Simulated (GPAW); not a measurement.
# HfS2 (P-3m1) in GPAW: reference runs

Reference runs on HfS2: the cell as given.

All numbers are computed with GPAW 26.7.0; they aren't measurements. Logs are shortened: lines on timing, memory, paths and dates and some standing lists are left out, and cuts for length are marked. The log counts tension as positive stress, the text compression.

### 1 Starting point

Symmetry: P-3m1, No. 164, trigonal system. The conventional cell has a = 3.640 Å, b = 3.640 Å, c = 6.056 Å, α = 90.00°, β = 90.00°, γ = 120.00°. Hf (site symmetry -3m) is surrounded by 6 S at 2.54 Å. Around S (site symmetry 3m) lie 3 Hf at 2.54 Å.

The cell is a database's computed one.

### 2 Single point, PBEsol

File run.py:

```python
from ase import Atoms
from ase.dft.bandgap import bandgap
from ase.io import write
from ase.units import GPa
from gpaw import GPAW, PW, setup_paths

setup_paths.insert(0, '.')

atoms = Atoms(['Hf', 'S', 'S'],
              cell=[[3.63966418, 0.0, 0.0],
                    [-1.81983209, 3.1520416411, 0.0],
                    [0.0, 0.0, 6.05556247]],
              scaled_positions=[[0.0, 0.0, 0.0],
                                [0.3333333333, 0.6666666667, 0.23604795],
                                [0.6666666667, 0.3333333333, 0.76395205]],
              pbc=True)

calc = GPAW(mode=PW(600),
            xc='PBEsol',
            kpts={'size': (8, 8, 5), 'gamma': True},
            occupations={'name': 'fermi-dirac', 'width': 0.05},
            nbands=24,
            convergence={'density': 1e-05, 'energy': 1e-05},
            maxiter=150,
            txt='gpaw.txt')
atoms.calc = calc
energy = atoms.get_potential_energy()
forces = atoms.get_forces()
stress = atoms.get_stress()
calc.write('gs.gpw')
write('result.traj', atoms)
print(f'Energy: {energy:.6f} eV')
print('Forces (eV/A):')
print(forces.round(4))
print('Stress (GPa):', (stress / GPa).round(3))
print('Fermi level:', round(calc.get_fermi_level(), 4), 'eV')
print(f'Gap: {bandgap(calc)[0]:.4f} eV, direct: {bandgap(calc, direct=True)[0]:.4f} eV')
```

Potentials or basis: PAW data sets generated in the run's folder for this functional, pw.

Command:

```sh
$ gpaw-setup -f PBEsol Hf S
$ OMP_NUM_THREADS=1 python run.py
```

gpaw.txt:

```text
__  _  _
 | _ |_)|_||  |
 |__||  | ||/\| - 26.7.0

Input parameters:
  mode=PW(ecut=600.0),
  convergence={'density': 1e-05, 'energy': 1e-05},
  kpts=MonkhorstPack(size=(8, 8, 5), gamma=True),
  maxiter=150,
  nbands=24,
  occupations=Occupations(name='fermi-dirac', width=0.05),
  xc=XC(name='PBEsol')

Diagonalizing LCAO Hamiltonian
Converting LCAO to pw mode

            S

        S

       Hf

Atoms  # Å, Bohr magnetons
|   | symbol |         x |        y |        z |    initial magnetic moments |
|---|--------|-----------|----------|----------|-----------------------------|
| 0 |     Hf |  0.000000 | 0.000000 | 0.000000 | ( 0.0000,  0.0000,  0.0000) |
| 1 |      S | -0.000000 | 2.101361 | 1.429403 | ( 0.0000,  0.0000,  0.0000) |
| 2 |      S |  1.819832 | 1.050681 | 4.626159 | ( 0.0000,  0.0000,  0.0000) |

Unit cell  # Å
| periodic |         x |        y |        z |  lengths |     angles |
|----------|-----------|----------|----------|----------|------------|
|      yes |  3.639664 | 0.000000 | 0.000000 | 3.639664 |  90.000000 |
|      yes | -1.819832 | 3.152042 | 0.000000 | 3.639664 |  90.000000 |
|      yes |  0.000000 | 0.000000 | 6.055562 | 6.055562 | 120.000000 |

Number of symmetries: 12
Symmetry operations  # r_c * U_cc + t_c -> r_c
|    | kind |            matrix            |
|----|------|------------------------------|
|  0 |  σ   |  1, 1, 0,  0,-1, 0,  0, 0, 1 |
|  1 |  S6  |  1, 1, 0, -1, 0, 0,  0, 0,-1 |
|  2 |  E   |  1, 0, 0,  0, 1, 0,  0, 0, 1 |
|  3 |  C2  |  1, 0, 0, -1,-1, 0,  0, 0,-1 |
|  4 |  C2  |  0, 1, 0,  1, 0, 0,  0, 0,-1 |
|  5 |  C3  |  0, 1, 0, -1,-1, 0,  0, 0, 1 |
|  6 |  S6  |  0,-1, 0,  1, 1, 0,  0, 0,-1 |
|  7 |  σ   |  0,-1, 0, -1, 0, 0,  0, 0, 1 |
|  8 |  σ   | -1, 0, 0,  1, 1, 0,  0, 0, 1 |
|  9 |  i   | -1, 0, 0,  0,-1, 0,  0, 0,-1 |
| 10 |  C3  | -1,-1, 0,  1, 0, 0,  0, 0, 1 |
| 11 |  C2  | -1,-1, 0,  0, 1, 0,  0, 0,-1 |

BZ-sampling:
  Number of BZ points: 320
  Number of IBZ points: 40

  Monkhorst-Pack size: [8, 8, 5]
  Monkhorst-Pack shift: [0.0625, 0.0625, 0.0]

K-points  # in reciprocal-cell coordinates
|     |                                coordinates |     weight |
|-----|--------------------------------------------|------------|
|   0 | (  0.00000000,   0.00000000,   0.00000000) | 0.00312500 |
|   1 | (  0.00000000,   0.00000000,   0.20000000) | 0.00625000 |
|   2 | (  0.00000000,   0.00000000,   0.40000000) | 0.00625000 |
|   3 | (  0.12500000,   0.00000000,  -0.40000000) | 0.01875000 |
|   4 | (  0.12500000,   0.00000000,  -0.20000000) | 0.01875000 |
|   5 | (  0.12500000,   0.00000000,   0.00000000) | 0.01875000 |
|   6 | (  0.12500000,   0.00000000,   0.20000000) | 0.01875000 |
|   7 | (  0.12500000,   0.00000000,   0.40000000) | 0.01875000 |
|   8 | (  0.25000000,  -0.12500000,   0.00000000) | 0.01875000 |
|   9 | (  0.25000000,  -0.12500000,   0.20000000) | 0.03750000 |
| ... |                                            |            |
|  39 | (  0.50000000,   0.50000000,   0.40000000) | 0.01875000 |

Plane wave coefficients: 2346
Cutoff: 600.0 eV

Spin-components: 1 (collinear spins)
Bands:           24
Projectors:      16
Spin-degeneracy: 2
Datatype:        complex128

Parallelization:
  kpt:    1
  domain: 1
  band:   1

Density:
  Valence electrons: 24.0
  Components: 1
  Grid points: [21 21 35]
  Charge: 0.0  # |e|

Potential:
  Grid points: [21 21 35]

species:
  Hf:
    name:    Hafnium
    Z:       72.0
    valence: 12
    core:    60
    charge:  0.0  # [|e|]
    compensation charges:
      type: gauss
      rc: 0.41  # [Å]
      lmax: 2
    cutoffs:
      filter: 2.36  # [Å]
      core: 4.02  # [Å]
    projectors
    | kind |    occ | energy [eV] | rcut [Å] |
    |------|--------|-------------|----------|
    |   5s |  2.000 |     -66.855 |    1.397 |
    |   6s |  2.000 |      -5.120 |    1.397 |
    |   5p |  6.000 |     -35.615 |    1.307 |
    |   6p |  0.000 |      -1.375 |    1.307 |
    |   5d |  2.000 |      -2.724 |    1.334 |
    |    d |        |      24.487 |    1.334 |

    Using partial waves for Hf as LCAO basis

  S:
    name:    Sulfur
    Z:       16.0
    valence: 6
    core:    10
    charge:  0.0  # [|e|]
    compensation charges:
      type: gauss
      rc: 0.24  # [Å]
      lmax: 2
    cutoffs:
      filter: 1.77  # [Å]
      core: 1.66  # [Å]
    projectors
    | kind |    occ | energy [eV] | rcut [Å] |
    |------|--------|-------------|----------|
    |   3s |  2.000 |     -17.192 |    0.974 |
    |   3p |  4.000 |      -6.978 |    0.979 |
    |    s |        |      10.020 |    0.974 |
    |    p |        |      20.234 |    0.979 |
    |    d |        |       0.000 |    0.900 |

    Using partial waves for S as LCAO basis

Reference energy: -431442.773977  # eV

eigensolver:
  PPCG
  Converge bands: occupied
  niter=2

density mixing:
  MSR1-Mixer
  Pratt-step length: 0.05
  Maximum mixing coefficient: 0.75
  Old densities: 10
  SVD Regularization: 0.005
  Good broyden scale: 1.0
  Trust region scale: 1.0
  Backstep threshold: 4.0
  History deletion threshold: 6.0
  Fourier metric: weight=20.0, sigma=0.015

occupation numbers:
  Fermi-Dirac:
    width: 0.0500  # eV

poisson solver:
  ecut: 4800.0  # eV

xc functional:
  name: PBEsol with 2 nearest neighbor stencil

convergence criteria:
- Maximum integral of absolute [dens]ity change: 1e-05 electrons / valence electron
- Maximum [total energy] change in last 3 cyles: 1e-05 eV / valence electron
- Maximum integral of absolute [eigenst]ate change: 4e-08 eV^2 / valence electron
maximum number of iterations: 150

SCF iterations
|iter     | |      energy | eigst |  dens |
|---------|-|-------------|-------|-------|
|iter:   1| |  -22.337444 | -0.03 |       |
|iter:   2| |  -22.164436 | -1.91 | -1.04 |
|iter:   3| |  -21.565708 | -1.35 | -1.08 |
|iter:   4| |  -21.557631 | -2.55 | -1.60 |
|iter:   5| |  -21.551678 | -3.35 | -1.85 |
|iter:   6| |  -21.550495 | -3.82 | -2.11 |
|iter:   7| |  -21.550499 | -5.60 | -3.35 |
|iter:   8| |  -21.550501c| -6.96 | -3.78 |
|iter:   9| |  -21.550501c| -7.46c| -4.60 |
|iter:  10| |  -21.550501c| -8.22c| -5.53c|

Converged in 10 steps
Energy contributions relative to reference atoms: (reference = -431442.773977)

Energy contributions:
  Kinetic:          17.981430
  Coulomb:         -20.958568
  Zero:             -0.226090
  External:          0.000000
  Xc:              -18.347273
  Entropy:          -0.000001
  Spinorbit:         0.000000
  ----------------------------
  Free energy:     -21.550501
  Extrapolated:    -21.550501

dipole moment: (-6.619305, -11.464973, -22.025997)  # |e|*Ang

Fermi level: 5.299
Eigenvalues  # (at kpt = [0.000, 0.000, 0.000])
| band index |      eig [eV] | occ [0-2] |
|------------|---------------|-----------|
|          0 |       -57.092 |     2.000 |
|        ... |               |           |
|          4 |        -8.260 |     2.000 |
|          5 |        -6.593 |     2.000 |
|          6 |         0.148 |     2.000 |
|          7 |         1.976 |     2.000 |
|          8 |         1.976 |     2.000 |
|          9 |         4.673 |     2.000 |
|         10 |         4.706 |     2.000 |
|         11 |         4.706 |     2.000 |
|         12 |         6.679 |     0.000 |
|         13 |         6.679 |     0.000 |
|         14 |         7.358 |     0.000 |
|         15 |        10.090 |     0.000 |
|         16 |        10.283 |     0.000 |
|         17 |        10.283 |     0.000 |
|         18 |        10.490 |     0.000 |
|         19 |        14.245 |     0.000 |
|        ... |               |           |
|         23 |        18.768 |     0.000 |

Gap: 1.122 eV
Transition (v -> c):
  (s=0, k=5, n=11, [0.12, 0.00, 0.00]) -> (s=0, k=39, n=12, [0.50, 0.50, 0.40])
Direct/indirect transitions are different
Direct gap: 1.836 eV
Transition at: (s=0, k=12, n=11, [0.25, 0.00, -0.20])

Forces  # eV/Ang
|        x |       y |        z |
|----------|---------|----------|
|  0.00000 | 0.00000 |  0.00000 |  # Hf   0
| -0.00000 | 0.00000 |  0.02082 |  # S    1
|  0.00000 | 0.00000 | -0.02082 |  # S    2

Stress tensor  # eV/Ang^3
|        x |         y |         z |
|----------|-----------|-----------|
| 0.011467 |  0.000000 |  0.000000 |
| 0.000000 |  0.011467 | -0.000000 |
| 0.000000 | -0.000000 |  0.001089 |

# Writing to gs.gpw (mode='')
```

Wall time 49 s (1 thread of Arm Neoverse V1, shared host); peak memory 0.2 GiB.

Results:

| Item | Value |
| --- | --- |
| Free energy | -21.5505 eV |
| Pressure | -1.3 GPa |
| Largest force | 0.021 eV/Å |
| Band gap on the k mesh | 1.12 eV, indirect (least direct gap 1.84 eV) |

Forces on the atoms (eV/Å):
```
Hf   0.000  0.000  0.000
S    0.000  0.000  0.021
S    0.000  0.000 -0.021
```

Stress tensor (GPa, compression positive):
```
-1.84  0.00  0.00
 0.00 -1.84  0.00
 0.00  0.00 -0.17
```

Levels at points of the mesh, in eV from the valence-band top:
```
           k point  band 8  band 9  band 10  band 11  band 12  band 13  band 14  band 15  band 16  band 17
(0.00, 0.00, 0.00)   -2.76   -2.76    -0.07    -0.03    -0.03     1.94     1.94     2.62     5.35     5.54
(0.50, 0.50, 0.00)   -2.88   -2.45    -2.41    -1.77    -1.25     1.25     3.98     3.98     6.27     6.43
```

Caveat: spin-orbit coupling is left out, which moves the levels of the heavy elements; an odd mesh through Γ misses points on the zone boundary, where band edges often lie; this functional lacks dispersion, which binds the layers, so the pressure and a relaxed spacing across them are unreliable.

### 3 Against experiment

Step 2. The gap isn't set beside the measured one, since this odd mesh misses points on the zone boundary.
